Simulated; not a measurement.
**TlBiS2: how the settings move a single-point run**

Question: which choices in the input matter for TlBiS2?

Program: an electronic-structure code. Level of theory: reference: DFT, PBE, all-electron PAW with datasets made for the crystal, scalar-relativistic. These are calculated values, not measurements.

## (1) The starting structure

It takes space group R-3m (No. 166, trigonal). Conventional cell: a = 4.104 Å, b = 4.104 Å, c = 21.872 Å, α = 90.00°, β = 90.00°, γ = 120.00°. Around Tl (site symmetry -3m) lie 6 S at 3.16 Å. Bi (site symmetry -3m) has 6 S at 2.83 Å as nearest neighbours. S (site symmetry 3m) has 3 Bi at 2.83 Å and 3 Tl at 3.16 Å as nearest neighbours.

As a file:

```
CELL_PARAMETERS angstrom
2.05205 1.18475 7.29067
-2.05205 1.18475 7.29067
0.00000 -2.36950 7.29067
ATOMIC_POSITIONS crystal
Tl 0.50000 0.50000 0.50000
Bi 0.00000 0.00000 0.00000
S 0.26240 0.26240 0.26240
S 0.73760 0.73760 0.73760
```

## (2) Reference

input.yaml reads:

```yaml
crystal:
  lattice:
    - [2.0520489479, 1.1847510124, 7.29067]
    - [-2.0520489479, 1.1847510124, 7.29067]
    - [0.0, -2.3695020249, 7.29067]
  atoms:
    - { symbol: Tl, position: [0.5, 0.5, 0.5] }
    - { symbol: Bi, position: [0.0, 0.0, 0.0] }
    - { symbol: S, position: [0.2624, 0.2624, 0.2624] }
    - { symbol: S, position: [0.7376, 0.7376, 0.7376] }
kpoints:
  mp_grid: { grid: [8, 8, 8] }
  band_path:
    path:
      - [0.0, 0.0, 0.0]
      - [0.5, 0.5, 0.5]
      - [0.8157286574, 0.1842713426, 0.5]
      - [0.5, -0.1842713426, 0.1842713426]
      - [0.5, 0.0, 0.0]
      - [0.0, 0.0, 0.0]
      - [0.3421356713, -0.3421356713, 0.0]
      - [0.6578643287, 0.0, 0.3421356713]
      - [0.5, 0.0, 0.5]
    npoints: 8
scf:
  occupations: { method: fermi_dirac, width: 0.03 }
hamiltonian:
  xc: pbe
  pseudopotentials: { kind: all_electron, datasets: crystal }
output:
  forces: true
  stress: true
  eigenvalues: true
  efg: { contact_densities: true }
```

The run is started by

```
> dft run input.yaml --threads 1 --pin off --max-ram 3072MiB --backend cpu --events-out ev --progress --plain --runs-dir out
```

## (3) A run with other settings

Edit input.yaml of step 2 so:

```diff
@@ -11,3 +11,3 @@
 kpoints:
-  mp_grid: { grid: [8, 8, 8] }
+  mp_grid: { grid: [10, 10, 10] }
   band_path:
@@ -34 +34,2 @@
   efg: { contact_densities: true }
+accuracy: low
```

## (5) Variant: occupations.method gaussian, occupations.width 0.1, preconditioner kerker_dos

Edit input.yaml of step 2 so:

```diff
@@ -25,3 +25,4 @@
 scf:
-  occupations: { method: fermi_dirac, width: 0.03 }
+  occupations: { method: gaussian, width: 0.1 }
+  mixing: { preconditioner: kerker_dos }
 hamiltonian:
```

(Steps that only read results are left out.)

What does the calculation give? Wanted: for each run, ending; energy change; pressure; gap; force.

The runs gave:

| run | ending | energy change | pressure (GPa) | gap (eV) | force (eV/Å) | cycles | time |
| --- | --- | --- | --- | --- | --- | --- | --- |
| reference | converged | 0 | 2.4 | 0.35 | 0.12 | 9 | 39 s |
| 1: mp_grid.grid [10, 10, 10], accuracy low | refused | - | - | - | - | - | 0.02 s |
| 2: occupations.method gaussian, occupations.width 0.1, preconditioner kerker_dos | converged | 0.0 meV/atom (σ→0) | 2.4 | 0.35 | 0.12 | 9 | 39 s |

Residual by cycle in the longest SCF loop of each run; runs are numbered as in the table. The quantity is the density residual dr2, in eV.

| cycle | reference | run 2 |
| --- | --- | --- |
| 1 | 3.68 | 3.68 |
| 2 | 0.319 | 0.868 |
| 3 | 0.0362 | 0.0764 |
| 4 | 0.0014 | 0.0779 |
| 5 | 1.5e-4 | 4.8e-4 |
| 6 | 2.1e-5 | 6.5e-5 |
| 7 | 1.2e-6 | 1.0e-5 |
| 8 | 1.1e-7 | 4.2e-7 |
| 9 | 8.7e-9 | 3.4e-8 |

What this shows: «occupations.method gaussian, occupations.width 0.1, preconditioner kerker_dos» leaves the energy as it was. The gap of the reference lacks spin-orbit coupling, though the cell holds Tl and Bi. 1 of the 2 altered inputs did not end normally.
